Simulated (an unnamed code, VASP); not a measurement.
One calculation of Li, two programs

File POSCAR:

```
Li
1.0
    0.0000000000      2.2020000000      2.2020000000
    2.2020000000      0.0000000000      2.2020000000
    2.2020000000      2.2020000000      0.0000000000
Li
1
Direct
    0.0000000000      0.0000000000      0.0000000000
```

The input INCAR.step1:

```
SYSTEM = Li
ALGO = Normal
EDIFF = 1E-4
ENCUT = 520
GGA = PE
ISMEAR = -1
LASPH = .True.
LCHARG = .False.
LREAL = .False.
LWAVE = .True.
NBANDS = 8
NELM = 100
PREC = Accurate
SIGMA = 0.05
```

File INCAR.step2:

```
SYSTEM = Li
ALGO = Normal
EDIFF = 1E-8
ENCUT = 520
ISIF = 2
ISMEAR = -1
ISTART = 1
LASPH = .True.
LCHARG = .False.
LEFG = .True.
LMIXTAU = .True.
LREAL = .False.
LWAVE = .False.
METAGGA = R2SCAN
NBANDS = 8
NELM = 100
PREC = Accurate
SIGMA = 0.05
```

The input KPOINTS:

```
k-points
0
Gamma
  16 16 16
  0 0 0
```

Input for the unnamed code:

```yaml
crystal:
  lattice:
    - [0.0, 2.202, 2.202]
    - [2.202, 0.0, 2.202]
    - [2.202, 2.202, 0.0]
  atoms:
    - { symbol: Li, position: [0.0, 0.0, 0.0] }
kpoints:
  mp_grid: { grid: [16, 16, 16] }
  band_path:
    path:
      - [0.0, 0.0, 0.0]
      - [0.5, 0.0, 0.5]
      - [0.625, 0.25, 0.625]
      - [0.375, 0.375, 0.75]
      - [0.0, 0.0, 0.0]
      - [0.5, 0.5, 0.5]
      - [0.5, 0.25, 0.75]
      - [0.5, 0.0, 0.5]
    npoints: 5
scf:
  occupations: { method: fermi_dirac, width: 0.05 }
hamiltonian:
  xc: r2scan
  pseudopotentials: { kind: paw }
output:
  forces: true
  stress: true
  eigenvalues: true
  efg: { contact_densities: true }
```

Alike in both runs: task electric field gradients; functional r2SCAN; k mesh 16 × 16 × 16; occupations fermi-dirac, width 0.05 eV; no spin polarisation.

|  | VASP | unnamed code |
| --- | --- | --- |
| version | VASP 6.6.1 | unnamed code |
| potentials or method | VASP PAW PBE potentials, release 64 (Li_sv) | PAW with the unnamed code's default frozen-core files, scalar-relativistic |
| plane-wave cutoff (eV) | 520 | 500 |
| valence electrons in the cell | 3 | 3 |

```tsv
	VASP	unnamed code	unnamed code less VASP
Vzz of the field gradient on the site that differs most (V/Å²)	0.0	0.0	0.00
```

How long it took:

- unnamed code: 3.3 s of wall time on 1 thread of an Arm Neoverse V2, started by `dft run input.yaml --threads 1 --pin off --max-ram 2048MiB --backend cpu --events-out ev --progress --plain --runs-dir out`.

Each run was timed once on a shared host, so it is rough. A run may also have computed things that aren't shown. The unnamed code was a development build. These times show the scale of the cost.
